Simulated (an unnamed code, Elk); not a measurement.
Band structure of CsH

```yaml
crystal:
  lattice:
    - [0.00000, 3.18800, 3.18800]
    - [3.18800, 0.00000, 3.18800]
    - [3.18800, 3.18800, 0.00000]
  atoms:
    - { symbol: Cs, position: [0.00000, 0.00000, 0.00000] }
    - { symbol: H, position: [0.50000, 0.50000, 0.50000] }
```

Atom numbers follow the list: Cs1, H2.

The cell is COD entry 9008622, as deposited and not checked against the literature; nothing was relaxed.

No spin–orbit coupling, which matters for the heavy atoms here.

Computed with DFT, TB-mBJ exchange potential with LDA correlation, all-electron APW+lo, Dirac cores, scalar-relativistic bands in Elk 11.2.3 with local patches.

Settings: a Γ-centred 8×8×8 k mesh, Fermi–Dirac smearing of 0.0272 eV, R·Kmax = 8 on the mean sphere radius, lmax = 10, no spin polarisation; Elk's stock basis has no local orbital for empty d or f shells, so empty levels can lie too high; the energy settled, though the test on the potential was never met; the unnamed code's LAPW agrees with Elk's plain run of this crystal within 0.15 eV in the gap (where the two part, Elk's levels and gaps are left out).

Points in fractions of the reciprocal vectors of this cell: Γ (0, 0, 0), X (0.5, 0, 0.5), U (0.625, 0.25, 0.625), K (0.375, 0.375, 0.75), L (0.5, 0.5, 0.5), W (0.5, 0.25, 0.75). The path joins them by straight lines in the order Γ–X–U–K–Γ–L–W–X; legs that retrace an earlier one aren't tabulated. Energies are in eV from the top of the valence band.

(1) Metal or insulator at this level of theory?

(2) Tabulate bands 6 to 13, counted from the lowest band of the run, along the path.

(3) What is the character of the state at the top of the valence band on the path?

(4) What is the character of the state at the bottom of the conduction band on the path?

Answers

(1) An insulator or semiconductor: gap 4.39 eV, direct at L (0.5, 0.5, 0.5).

(2) 
```csv
k (1/Å),point,band 6,band 7,band 8,band 9,band 10,band 11,band 12,band 13
0.00,Γ,-21.03,-7.65,-7.65,-7.65,-1.03,6.62,6.62,6.62
0.20,,-21.02,-7.72,-7.67,-7.67,-0.90,6.41,6.74,6.74
0.39,,-21.00,-7.87,-7.72,-7.72,-0.68,5.95,6.20,7.10
0.59,,-20.97,-8.03,-7.79,-7.79,-0.64,5.51,6.29,7.71
0.79,,-20.95,-8.14,-7.84,-7.84,-0.77,5.21,7.18,8.58
0.99,X,-20.94,-8.18,-7.86,-7.86,-0.86,5.10,7.95,8.73
1.10,,-20.94,-8.17,-7.88,-7.85,-0.82,5.16,7.72,8.52
1.22,,-20.94,-8.14,-7.94,-7.84,-0.72,5.29,7.27,7.89
1.33,U,-20.95,-8.09,-8.01,-7.81,-0.57,5.37,6.82,7.35
1.48,,-20.95,-8.08,-8.01,-7.82,-0.51,5.49,6.49,6.99
1.64,,-20.95,-8.09,-7.98,-7.84,-0.48,5.68,6.15,6.83
1.79,,-20.95,-8.08,-8.01,-7.82,-0.51,5.49,6.49,6.99
1.94,K,-20.95,-8.09,-8.01,-7.81,-0.57,5.37,6.82,7.35
2.15,,-20.95,-8.11,-7.98,-7.76,-0.34,5.24,6.23,6.70
2.36,,-20.97,-8.09,-7.85,-7.71,-0.32,5.26,5.97,6.52
2.56,,-21.00,-7.94,-7.74,-7.67,-0.56,5.80,6.08,6.80
2.77,,-21.02,-7.74,-7.68,-7.66,-0.88,6.41,6.55,6.74
2.98,Γ,-21.03,-7.65,-7.65,-7.65,-1.03,6.62,6.62,6.62
3.15,,-21.02,-7.72,-7.66,-7.66,-0.93,6.42,6.69,6.69
3.32,,-21.01,-7.89,-7.68,-7.68,-0.67,5.78,6.66,6.66
3.49,,-20.99,-8.09,-7.70,-7.70,-0.35,5.07,6.36,6.36
3.67,,-20.97,-8.24,-7.71,-7.71,-0.10,4.57,6.11,6.11
3.84,L,-20.96,-8.29,-7.72,-7.72,0.00,4.39,6.01,6.01
4.01,,-20.96,-8.26,-7.77,-7.73,-0.09,4.59,6.09,6.17
4.18,,-20.95,-8.19,-7.88,-7.77,-0.29,5.08,6.19,6.59
4.36,,-20.95,-8.09,-7.98,-7.84,-0.48,5.68,6.15,6.83
4.53,W,-20.94,-8.02,-8.02,-7.89,-0.56,6.10,6.10,6.61
4.70,,-20.94,-8.10,-7.94,-7.89,-0.64,5.56,6.79,6.97
4.86,,-20.94,-8.16,-7.88,-7.87,-0.79,5.22,7.52,7.94
5.03,X,-20.94,-8.18,-7.86,-7.86,-0.86,5.10,7.95,8.73
```

(3) H s 45 %, Cs p 6 % inside the spheres, with 48 % between them (or in higher l).

(4) Cs d 18 %, Cs s 5 % inside the spheres, with 76 % between them (or in higher l).

Cost: 3 timed runs behind this (inputs of 2 atoms; 1 unconverged or failed), on one thread of Arm Neoverse V1 (where recorded). For example: unnamed code, 8.9 s. Some hosts were shared, and the unnamed code was a development build.
